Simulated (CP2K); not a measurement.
InHg:

```xyz
2
Lattice="4.8257 0.0000 0.0000 3.4888 3.3340 0.0000 3.4888 1.3990 3.0263" Properties=species:S:1:pos:R:3 pbc="T T T"
Hg    0.0000    0.0000    0.0000
In    5.9017    2.3665    1.5131
```

Base run:

```yaml
Program: CP2K 2026.2
Functional: PBEsol
Potentials_or_basis: POTENTIAL_UZH Hg GTH-PBE-q12, In GTH-PBE-q13; TZVP-MOLOPT-PBE-GTH basis
Density_cutoff: 6123 eV
k_mesh: 9 × 9 × 9
Occupations: gaussian, width 0.1 eV
Spin: no spin polarisation
```

Its results: band gap on the k mesh none (metal or under the smearing width); pressure 1.0 GPa.

Task: The run is repeated on the same cell with these changes: functional from PBEsol to RPBE; occupations from gaussian, width 0.1 eV to gaussian, width 0.02 eV. What comes out?

Result: Band gap on the k mesh none (metal or under the smearing width); pressure 6.9 GPa.

Caveats: the potentials were made for another functional, which shifts forces and pressure; the basis of atomic orbitals isn't converged, which shifts pressures, moduli and gaps.

Wall time of the runs with 2 atoms in the input: RPBE single point, 2.1 min; PBEsol single point, 2.2 min. They ran on one thread of Arm Neoverse V2. Launch command: `OMP_NUM_THREADS=1 cp2k.psmp -i inhg_scf.inp -o inhg_scf.out`. Each time covers all that its run computed. The hosts were shared with other jobs, which can slow a run.
